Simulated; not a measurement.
## Cs2LiFeC6N6: field gradients at two levels of theory

Cell: a Materials Project structure (computed, not necessarily an observed phase).

Space group Fm-3m (No. 225); a = 10.6431 Å.

```
site  Wyckoff  site symmetry       x       y       z
  Cs       8c           -43m  0.2500  0.2500  0.2500
  Li       4b           m-3m  0.5000  0.5000  0.5000
  Fe       4a           m-3m  0.0000  0.0000  0.0000
   C      24e           4m.m  0.5000  0.1793  0.5000
   N      24e           4m.m  0.5000  0.2899  0.5000
```

One atom of each set is listed; the run and its k-mesh use a cell of 16 atoms with edges of 7.53, 7.53, 7.53 Å.

First run. All values are calculated (DFT, PBE, plane waves and PAW, scalar-relativistic, collinear spin, 420 eV cutoff, Γ-centred 6×6×6 k-points, Fermi–Dirac smearing 0.05 eV), not measured. Start moments as typed (μB): 3 on each Fe, none on the rest.

```csv
site,V_zz (10²¹ V/m²),η,m (μB)
C,-5.12,0.00,-0.01
N,-7.46,0.00,0.01
```

Second run. The same atoms and settings, except that the functional is r2SCAN and the cutoff is 500 eV.

(1) What does the second run give?

Results:

(1) 

```tsv
site	V_zz	η	change of V_zz	m (μB)
C	-5.57	0.00	-0.45	-0.01
N	-7.78	0.00	-0.32	0.01
```

The largest change of V_zz is on C, from -5.12 to -5.57. In per cent, |V_zz| changes by +9 on C, +4 on N (all sites that start above 2). Sites without a gradient aren't listed. The absolute magnetisation of the cell goes from 1.3 to 1.4 μB.

With no gap above 0.1 eV, as in a metal, the gradients converge slowly in k; expect changes of a tenth or more on a denser mesh. Semilocal functionals can leave a metal where correlation in the d or f shell opens a gap in the real compound, and that would change the values at and beside Fe. The run lost most of its start moments on Fe; a state with other moments may lie lower. All moments are parallel here, as the start or the cell imposes; many such compounds order antiparallel, where fields and spin densities carried over to other atoms largely cancel. The magnetic order is the one that the run reached from its start moments, not necessarily the measured one.
For the first run: The largest force is 0.4 eV/Å, so the atoms aren't at the calculated equilibrium and relaxing them would move these values.
For the second run: The largest force is 1.3 eV/Å, so the atoms aren't at the calculated equilibrium and relaxing them would move these values. The program didn't check the stability of this electronic state in full, so a lower one may lie near.

Cost: of two timed runs behind this (inputs of 16 atoms), the shorter took 88 s of wall time and the longer 7 min, on one thread of Intel Xeon Platinum 8259CL (Skylake/Cascade Lake). Launch command: `dft run input.yaml --threads 1 --pin off --max-ram 2560MiB --backend cpu --events-out ev --progress --plain --runs-dir out`. The hosts were shared, and the program was a development build.
